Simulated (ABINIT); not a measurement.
Crystal: SnAs.

```
Sn As
1.0
     0.00000    2.84050    2.84050
     2.84050    0.00000    2.84050
     2.84050    2.84050    0.00000
Sn As
1 1
Cartesian
  0.0000 0.0000 0.0000
  2.8405 2.8405 2.8405
```

Base run:

- Program: ABINIT 10.8.3 (patched build)
- Functional: SOGGA
- Potentials or basis: JTH PAW PBE v2.0
- Cutoff: 599 eV
- k mesh: 8 × 8 × 8
- Occupations: fermi-dirac, width 0.05 eV
- Spin: no spin polarisation

Its results: band gap on the k mesh none (metal or under the smearing width); pressure 0.1 GPa.

Problem. After a change of settings the same cell gave: band gap on the k mesh none (metal or under the smearing width); pressure 10.2 GPa. Which change was it?
A. functional from SOGGA to HCTH407
B. functional from SOGGA to WC; spin from no spin polarisation to spin-orbit coupling, no magnetisation
C. functional from SOGGA to BLYP
D. functional from SOGGA to PBE

Solution. C.

BLYP binds less tightly than SOGGA, so the same cell stands under more pressure.

Caveats: the PAW data sets were made with another functional, which shifts forces and pressure a little; spin-orbit coupling is left out, which moves the levels of the heavy elements.

Run times: 9 timed runs behind this (inputs of 2 atoms) took 96 s to 9.2 min of wall time each (median 2.1 min), on one thread of Arm Neoverse V2. For example: WC band structure, 96 s; WC band structure with spin-orbit coupling, 7.7 min. Launch command: `abinit run.abi > log 2>&1`. This isn't a like-for-like benchmark. The hosts were shared with other jobs, which can slow a run.
